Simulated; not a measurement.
A crystal relaxed with r2SCAN+rVV10 in a plane-wave code has space group Pmm2 (No. 25) and a = 6.011 Å, b = 6.117 Å, c = 5.902 Å.

```json
{"atom": "H", "site": "2h", "x": "0.5000", "y": "0.7070", "z": "0.2591"}
{"atom": "H", "site": "1d", "x": "0.5000", "y": "0.5000", "z": "0.7153"}
{"atom": "H", "site": "2h", "x": "0.5000", "y": "0.1763", "z": "0.5277"}
{"atom": "Pb", "site": "1a", "x": "0.0000", "y": "0.0000", "z": "0.9506"}
{"atom": "C", "site": "1d", "x": "0.5000", "y": "0.5000", "z": "0.5315"}
{"atom": "Xx", "site": "1b", "x": "0.0000", "y": "0.5000", "z": "0.9641"}
{"atom": "Xx", "site": "1a", "x": "0.0000", "y": "0.0000", "z": "0.4506"}
{"atom": "Xx", "site": "1c", "x": "0.5000", "y": "0.0000", "z": "0.9235"}
{"atom": "N", "site": "2h", "x": "0.5000", "y": "0.3112", "z": "0.4296"}
```

With r2SCAN the gap is 2.05 eV and direct, at R. With HSE06 the gap is 2.31 eV and direct, at R. The PBE gap is direct at R: 1.68 eV. Meshes: r2SCAN 4×4×4, HSE06 4×4×4, PBE 4×4×4.

**Question.** Which element is Xx?
A. Br
B. F
C. Cl
D. I

**Answer.** A. Xx is Br: H5PbCN2Br3 (Pmm2) from a database of computed structures. H has 1 N at 1.01 Å and 1 Br at 2.67 Å; H has 1 C at 1.08 Å; H has 1 N at 1.01 Å and 1 Br at 2.57 Å; Pb has 6 Br at 2.95–3.06 Å; C has 1 H at 1.08 Å and 2 N at 1.30 Å; Br has 2 Pb at 3.06 Å; Br has 2 Pb at 2.95 Å; Br has 4 H at 2.57–2.67 Å and 2 Pb at 3.01 Å (further sites aren't listed).

Calculated for a static, non-magnetic cell.

Spin-orbit coupling is left out; in compounds of Pb, Bi, Tl or Hg it can lower a gap by up to about 1 eV, split its edges or invert the bands.

The meshes of the hybrids are coarse, so their gaps aren't converged to the digits shown.

Run times: 6 timed runs behind this (inputs of 12 atoms) took 27 s to 1.8 min of wall time each (median 51 s), on one NVIDIA H100 GPU, with 2 threads of AMD EPYC 7R13 (Zen 3). Among them: r2SCAN single point, 27 s; PBE band structure, 38 s; r2SCAN+rVV10 relaxation, 63 s; HSE06 single point, 1.8 min. The times give a sense of scale, and aren't a controlled comparison. The hosts were shared with other jobs. The program was a development build.
